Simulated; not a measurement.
CaC2:

```
CELL_PARAMETERS angstrom
-1.93430 1.93430 3.20211
1.93430 -1.93430 3.20211
1.93430 1.93430 -3.20211
ATOMIC_POSITIONS crystal
Ca 0.00000 0.00000 0.00000
C 0.40211 0.40211 0.00000
C 0.59789 0.59789 0.00000
```

The cell comes from a database or a generator and needn't be the stable form of this composition.

```yaml
Program: an electronic-structure code
Task: single point
Functional: PBEsol
Potentials_or_basis: built-in PAW
Cutoff: "420 eV (not typed: the program's choice for these potentials)"
k_mesh: 10 × 10 × 10
Occupations: fermi-dirac, width 0.05 eV
Spin: no spin polarisation
```

On this cell: pressure -1.4 GPa; largest force 0.587 eV/Å; band gap on the k mesh 1.22 eV, indirect (least direct gap 2.27 eV).

The same run follows on a disturbed copy (atoms moved at random, drawn with an rms of 0.05 Å):

```
CELL_PARAMETERS angstrom
-1.93430 1.93430 3.20211
1.93430 -1.93430 3.20211
1.93430 1.93430 -3.20211
ATOMIC_POSITIONS crystal
Ca 0.00834 0.01677 0.01044
C 0.40709 0.40719 0.99759
C 0.60455 0.60581 0.00134
```

Question: What changes?

Answer: The energy moves by +0.2 meV/atom; pressure -1.6 GPa; largest force 0.405 eV/Å; band gap on the k mesh 1.21 eV, indirect (least direct gap 2.27 eV).

Forces on the atoms (eV/Å):
```
Ca  -0.093 -0.016 -0.027
C    0.062  0.016 -0.377
C    0.031  0.000  0.404
```

Stress tensor (GPa, compression positive):
```
-1.76  0.01  0.09
 0.01 -1.74  0.05
 0.09  0.05 -1.29
```

Caveats: the PAW data sets come from PBE, with cores solved anew for the run's functional, which leaves a small shift of forces and pressure.

A k mesh can miss the band edges.

Of two timed runs behind this (PBEsol single point; inputs of 3 atoms), the shorter took 4.4 s of wall time and the longer 22 s, on one thread of Intel Xeon at 2.3 GHz. Launch command: `dft run input.yaml --threads 1 --pin off --max-ram 3584MiB --backend cpu --events-out ev --progress --plain --runs-dir out`. The hosts were shared with other jobs. The program was a development build.
